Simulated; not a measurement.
**CsGeBr$_{3}$: the gap against volume**

CsGeBr$_{3}$, Pm-3m, a = 5.608 Å. The structure is a Materials Project entry; whether it is the stable form wasn't checked. The program: PBE, PAW, 420 eV, Γ-centred 6×6×6 mesh on 5 atoms, Gaussian smearing 0.02 eV; no spin polarisation. Symmetry fixes shape and atoms, so the cell is only scaled; x = ln(V/V0) with V0 = 35.266 Å³/atom. The gap is read at the mesh points alone.

| x | gap y (eV) |
| --- | --- |
| -0.1278 | 0.110 |
| -0.0943 | 0.295 |
| -0.0619 | 0.463 |
| -0.0305 | ? |
| 0.0000 | 0.753 |
| 0.0296 | 0.877 |
| 0.0583 | 0.989 |
| 0.0953 | 1.119 |

Fit a straight line to the other rows, give the volume deformation potential of the gap and its pressure coefficient, and predict the missing gap. B0 = 22.6 GPa.

Means x = -0.01440, y = 0.65800; Σ(Δx)² = 0.04096, ΣΔxΔy = 0.1860; the slope is their ratio. y = 0.7234 + 4.542 x. The slope is the deformation potential a = dE_g/d ln V = 4.54 eV, and dE_g/dP = −a/B0 = -201 meV/GPa. With a term in x² added, the coefficient of x becomes 4.352, 4 % less, which shows how far this figure hangs on the form. At x = -0.0305 the fit asked for gives 0.585 eV. The run gave 0.615 eV, so the fit is 0.030 eV too low, within twice the rms miss on the fitted rows (0.024 eV).

Spin-orbit coupling is left out, which matters for the bands of heavy elements. Semilocal functionals give gaps under the measured ones; changes of the gap mostly carry over better.

Symmetry holds off the tilts and polar distortions that many cubic perovskites undergo.

Wall times with 5 atoms in the input, where recorded: PBE single point (7 runs), 3.8 to 4.8 s each on one thread of Intel Xeon Platinum 8488C (Sapphire Rapids); PBE cell relaxation, 31 s on one thread of Arm Neoverse V2. Launch command: `dft run input.yaml --threads 1 --pin off --max-ram 2560MiB --backend cpu --events-out ev --progress --plain --runs-dir out`. Each time covers all that its run computed. The hosts were shared, so the times are rough. The program was a development build.
